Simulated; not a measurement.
## How far is PAW off for CuI?

```yaml
crystal:
  lattice:
    - [4.28107, 0.00000, 0.00000]
    - [-2.14054, 3.70752, 0.00000]
    - [0.00000, 0.00000, 7.04241]
  atoms:
    - { symbol: Cu, position: [0.33333, 0.66667, 0.00000] }
    - { symbol: Cu, position: [0.66667, 0.33333, 0.50000] }
    - { symbol: I, position: [0.33333, 0.66667, 0.38500] }
    - { symbol: I, position: [0.66667, 0.33333, 0.88500] }
```

Atoms are numbered in the order listed.

The conventional cell has a = 4.281 Å, b = 4.281 Å, c = 7.042 Å, α = 90.00°, β = 90.00°, γ = 120.00°. Cu (atom 1) has 4 I at 2.60 to 2.71 Å as nearest neighbours. I (atom 3) has 4 Cu at 2.60 to 2.71 Å as nearest neighbours.

The cell is COD entry 9008867, as deposited and not checked against the literature; nothing was relaxed. The listed cell was then made from it by scaling, straining or moving an atom.

No spin–orbit coupling, which matters for the heavy atoms here.

Levels of theory: DFT, PBE, PAW with the program's default frozen-core files, scalar-relativistic; DFT, PBE, all-electron LAPW, scalar-relativistic.

For PAW: a Γ-centred 11×11×6 k mesh, Fermi–Dirac smearing of 0.03 eV, cutoff 420 eV, no spin polarisation. LAPW targets a basis error of 1 meV/atom. The runs share mesh, smearing and spin set-up. Plane-wave (PAW) pressures include the program's estimate of the Pulay term.

Stress and pressure are positive in compression.

The change that made this cell: volume scaled by 0.98.

PAW results:

| quantity | PAW |
| --- | --- |
| pressure (GPa) | 0.36 |
| stress xx (GPa) | 0.71 |
| stress zz (GPa) | -0.35 |
| force on Cu1, z (eV/Å) | 0.169 |
| force on I3, z (eV/Å) | -0.169 |
| band gap (eV) | 1.155 |

(1) What does full-potential LAPW give for the same quantities?

Results:

(1) 
```
              quantity    LAPW
        pressure (GPa)    0.37
       stress xx (GPa)    0.73
       stress zz (GPa)   -0.34
force on Cu1, z (eV/Å)   0.169
 force on I3, z (eV/Å)  -0.169
         band gap (eV)   1.155
```

Of two timed runs behind this (inputs of 4 atoms), the shorter took 34 s of wall time and the longer 4.5 min, on one thread of Arm Neoverse V1. Launch command: `dft run input.yaml --threads 1 --pin off --max-ram 4096MiB --backend cpu --events-out ev --progress --plain --runs-dir out`. The hosts were shared, and the program was a development build.
